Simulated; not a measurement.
# Two inputs for Li3As with Cu replacing Li

This input was run with an electronic-structure code:

```yaml
crystal:
  lattice:
    - [6.5804977616, 3.799252154, 0.0]
    - [-6.5804977615, 3.799252154, 0.0]
    - [0.0, 0.0, 7.81]
  atoms:
    - { symbol: Cu, position: [0.0, 0.0, 0.25] }
    - { symbol: Li, position: [0.3333333333, 0.6666666667, 0.25] }
    - { symbol: Li, position: [0.6666666667, 0.3333333333, 0.25] }
    - { symbol: Li, position: [0.0, 0.0, 0.75] }
    - { symbol: Li, position: [0.3333333333, 0.6666666667, 0.75] }
    - { symbol: Li, position: [0.6666666667, 0.3333333333, 0.75] }
    - { symbol: Li, position: [0.3333333333, 0.3333333334, 0.597] }
    - { symbol: Li, position: [0.6666666667, 0.0, 0.597] }
    - { symbol: Li, position: [0.0, 0.6666666667, 0.597] }
    - { symbol: Li, position: [0.3333333333, 1.0, 0.097] }
    - { symbol: Li, position: [0.6666666667, 0.6666666666, 0.097] }
    - { symbol: Li, position: [0.0, 0.3333333333, 0.097] }
    - { symbol: Li, position: [0.3333333333, 0.3333333334, 0.903] }
    - { symbol: Li, position: [0.6666666667, 0.0, 0.903] }
    - { symbol: Li, position: [0.0, 0.6666666667, 0.903] }
    - { symbol: Li, position: [0.3333333333, 1.0, 0.403] }
    - { symbol: Li, position: [0.6666666667, 0.6666666666, 0.403] }
    - { symbol: Li, position: [0.0, 0.3333333333, 0.403] }
    - { symbol: As, position: [0.3333333333, 0.3333333334, 0.25] }
    - { symbol: As, position: [0.6666666667, 0.0, 0.25] }
    - { symbol: As, position: [0.0, 0.6666666667, 0.25] }
    - { symbol: As, position: [0.3333333333, 1.0, 0.75] }
    - { symbol: As, position: [0.6666666667, 0.6666666666, 0.75] }
    - { symbol: As, position: [0.0, 0.3333333333, 0.75] }
kpoints:
  mp_grid: { grid: [3, 3, 3] }
scf:
  occupations: { method: methfessel_paxton, width: 2.0 }
  max_iter: 60
hamiltonian:
  xc: pbe
  pseudopotentials: { kind: paw }
output:
  forces: true
  stress: true
  populations: true
  efg:
    quadrupole_moments_barn: { Cu: -0.22, Li: -0.0401, As: 0.311 }
    contact_densities: true
```

It converged. Of its output the block on the nuclei alone is shown, without the SCF iterations, energies, forces and stress (one atom of each set):

```
--- PAW observables at the nuclei: V_zz in 10²¹ V/m², potentials from the cell's mean, atoms counted from 1 ---
  atom   1  Cu V_zz =    +1.679753   η = 0.0000   by run symmetry: allowed   C_q = -8.9356 MHz
            electrostatic potential = -3750.952777 V   contact ρ = 147553.303170 e/Å³
  atom   2  Li V_zz =    +0.210401   η = 0.0000   by run symmetry: allowed   C_q = -0.2040 MHz
            electrostatic potential = -166.098475 V   contact ρ = 94.639844 e/Å³
  atom   4  Li V_zz =    +0.220538   η = 0.0000   by run symmetry: allowed   C_q = -0.2138 MHz
            electrostatic potential = -166.265009 V   contact ρ = 94.627958 e/Å³
  atom   5  Li V_zz =    +0.228990   η = 0.0000   by run symmetry: allowed   C_q = -0.2220 MHz
            electrostatic potential = -166.267341 V   contact ρ = 94.635354 e/Å³
  atom   7  Li V_zz =    +0.011738   η = 0.2115   by run symmetry: allowed   C_q = -0.0114 MHz
            electrostatic potential = -165.820482 V   contact ρ = 94.515177 e/Å³
  atom  10  Li V_zz =    -0.039556   η = 0.3163   by run symmetry: allowed   C_q = +0.0384 MHz
            electrostatic potential = -165.751946 V   contact ρ = 94.504472 e/Å³
  atom  19  As V_zz =    +4.960620   η = 0.4400   by run symmetry: allowed   C_q = +37.3036 MHz
            electrostatic potential = -4510.675413 V   contact ρ = 235485.645042 e/Å³
  atom  22  As V_zz =    +2.291077   η = 0.2085   by run symmetry: allowed   C_q = +17.2288 MHz
            electrostatic potential = -4511.014269 V   contact ρ = 235484.622235 e/Å³
```

Problem. Can these gradients be trusted, and how do they compare with a run on standard settings?

Solution. No. Against the standard input the change is `scf.occupations`: {method: fermi_dirac, width: 0.01} → {method: methfessel_paxton, width: 2.0}; `scf.max_iter`: not typed → 60. A site carries the number of its first atom; V_zz in 10²¹ V/m².

| site | atom | V_zz standard | η standard | V_zz here | η here |
| --- | --- | --- | --- | --- | --- |
| Cu | 1 | 7.06 | 0.00 | 1.68 | 0.00 |
| Li2 | 2 | 0.24 | 0.00 | 0.21 | 0.00 |
| Li4 | 4 | 0.25 | 0.00 | 0.22 | 0.00 |
| Li5 | 5 | 0.25 | 0.00 | 0.23 | 0.00 |
| Li10 | 10 | -0.032 | 0.32 | -0.040 | 0.32 |
| As19 | 19 | 4.78 | 0.85 | 4.96 | 0.44 |
| As22 | 22 | 2.84 | 0.12 | 2.29 | 0.21 |

The largest change of V_zz is on Cu, from 7.06 to 1.68. In per cent, |V_zz| changes by -76 on Cu, -19 to +4 on As (all sites that start above 0.5). Where |V_zz| stays above 0.1, η moves most on As19, from 0.85 to 0.44. Sites with |V_zz| of 0.02 or less aren't listed. SCF iterations: 8 and 10. The changed input holds a smearing of electronvolts, so its numbers aren't properties of the crystal.

On the reference run: The defect repeats with the cell of 24 atoms, so it feels its images: sites between two images don't show the values beside a lone defect, and zeros or small values of η there can come from the images' arrangement. As and Li carry a gradient in the pure host already, so the values there aren't the defect's effect alone. Semilocal functionals underestimate gradients at Cu(I) with two or three neighbours, in Cu₂O by a fifth to nearly a half. With these PAW files V_zz is typically within 2 to 3 % of all-electron values, but misses above 10 % occur on Li. With a gap of 0.6 eV on this mesh, small gradients can still move by 0.1 × 10²¹ V/m² or more as the k-mesh gets denser. The neighbours have not yet relaxed around the defect (largest force 0.54 eV/Å), so a real crystal will differ.

Time and hardware: of two timed runs behind this (inputs of 24 atoms), the shorter took 38 s of wall time and the longer 54 s, on one thread of Arm Neoverse V2. Launch command: `dft run input.yaml --threads 1 --pin off --max-ram 2560MiB --backend cpu --events-out ev --progress --plain --runs-dir out`. The machines were shared with other jobs. The program was a development build.
